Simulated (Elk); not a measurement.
AgI at several volumes, all electrons

```xyz
2
Lattice="0.0000 3.2821 3.2821 3.2821 0.0000 3.2821 3.2821 3.2821 0.0000" Properties=species:S:1:pos:R:3 pbc="T T T"
Ag    0.0000    0.0000    0.0000
I     1.6410    1.6410    1.6410
```

Atom numbers follow the list: Ag1, I2.

Structure from Materials Project entry mp-22925 (possibly hypothetical), not relaxed further.

No spin–orbit coupling, which matters for the heavy atoms here.

Method: DFT, PBE, all-electron APW+lo, Dirac cores, scalar-relativistic bands (Elk 11.2.3 with local patches).

The runs use a Γ-centred 7×7×7 k mesh, Fermi–Dirac smearing of 0.0136 eV, R·Kmax = 8 on the mean sphere radius, lmax = 10, no spin polarisation; no run of a second program bears this one out, and levels, gaps and moments can depend on Elk's basis and start.

Sphere radii are held at Ag 2.47, I 2.47 bohr in all runs.

| run | gap on the k mesh (eV) | sphere charge Ag1 (e) | sphere charge I2 (e) |
| --- | --- | --- | --- |
| V/V(cell) = 0.94 | 1.33 | 45.654 | 50.558 |
| V/V(cell) = 0.96 | 1.33 | 45.639 | 50.549 |
| V/V(cell) = 0.97 | 1.33 | 45.632 | 50.544 |
| V/V(cell) = 0.98 | 1.33 | 45.625 | 50.540 |
| V/V(cell) = 0.99 | 1.33 | 45.618 | 50.536 |
| V/V(cell) = 1 | 1.33 | 45.612 | 50.533 |
| V/V(cell) = 1.01 | 1.33 | 45.605 | 50.529 |
| V/V(cell) = 1.02 | 1.33 | 45.599 | 50.526 |
| V/V(cell) = 1.03 | 1.33 | 45.594 | 50.522 |
| V/V(cell) = 1.04 | 1.33 | 45.588 | 50.519 |
| V/V(cell) = 1.06 | 1.33 | 45.577 | 50.513 |

Cost: 11 timed runs behind this (inputs of 2 atoms) needed 49 s to 3 min of wall time each (median 79 s), on one thread of Arm Neoverse N1 (where recorded). Launch command of the longest: `OMP_NUM_THREADS=1 elk`. Some hosts were shared, so the times are rough.
